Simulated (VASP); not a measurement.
A run of VASP 6.6.1 is set up as follows.

The input INCAR:

```
PREC = Accurate ; ENCUT = 600
EDIFF = 1E-7 ; ISMEAR = 0
SIGMA = 0.03 ; LREAL = False
LASPH = True ; NELM = 80
ALGO = Normal ; ISIF = 3
LWAVE = False ; LCHARG = False
GGA = CA ; IBRION = 2
NSW = 90 ; EDIFFG = -0.005
KPAR = 4
```

Contents of KPOINTS:

```
Automatic mesh
0
Gamma
  4 4 4
```

The input POSCAR:

```
MgSc2Se4                                
1.0
   -0.0000000000      5.4910107971      5.4910107971
    5.4910107971     -0.0000000000      5.4910107971
    5.4910107971      5.4910107971     -0.0000000000
  Mg              Sc              Se            
     2     4     8
Direct
     0.2500000000000000    0.2500000000000000    0.2500000000000000
     1.0000000000000000    1.0000000000000000    1.0000000000000000
     0.1250000000000000    0.6250000000000000    0.6250000000000000
     0.6250000000000000    0.1250000000000000    0.6250000000000000
     0.6250000000000000    0.6250000000000000    0.1250000000000000
     0.6250000000000000    0.6250000000000000    0.6250000000000000
     0.8520376159269060    0.3826541313577007    0.3826541313577007
     0.3826541313577007    0.8520376159269060    0.3826541313577007
     0.3826541313577007    0.3826541313577007    0.8520376159269060
     0.3826541313577007    0.3826541313577007    0.3826541313577007
     0.3979623840730941    0.8673458686422993    0.8673458686422993
     0.8673458686422993    0.3979623840730941    0.8673458686422993
     0.8673458686422993    0.8673458686422993    0.3979623840730941
     0.8673458686422993    0.8673458686422993    0.8673458686422993
```

Potentials or basis: VASP PAW LDA potentials, release 64 (Mg, Sc_sv, Se).

The run is started by

```sh
$ cat potpaw_LDA.64/Mg/POTCAR potpaw_LDA.64/Sc_sv/POTCAR potpaw_LDA.64/Se/POTCAR > POTCAR
$ mpirun -np 4 vasp_std > vasp.out
```

(1) Predict the space group after relaxing (to 0.05 Å).

(2) Predict the band gap on the k mesh.

(3) Estimate the relaxed cell.

(4) What does it give for the relaxed volume?

Results:

(1) Fd-3m (No. 227).

(2) 0.88 eV, direct.

(3) a = 7.763 Å, b = 7.763 Å, c = 7.763 Å, α = 60.00°, β = 60.00°, γ = 60.00°.

(4) 23.63 Å³/atom.

The LDA cell relaxation behind this (14 atoms in its input) took 2.4 min of wall time on 4 MPI ranks of Intel Xeon 6975P-C (Granite Rapids). The host was shared with other jobs, which can slow a run.
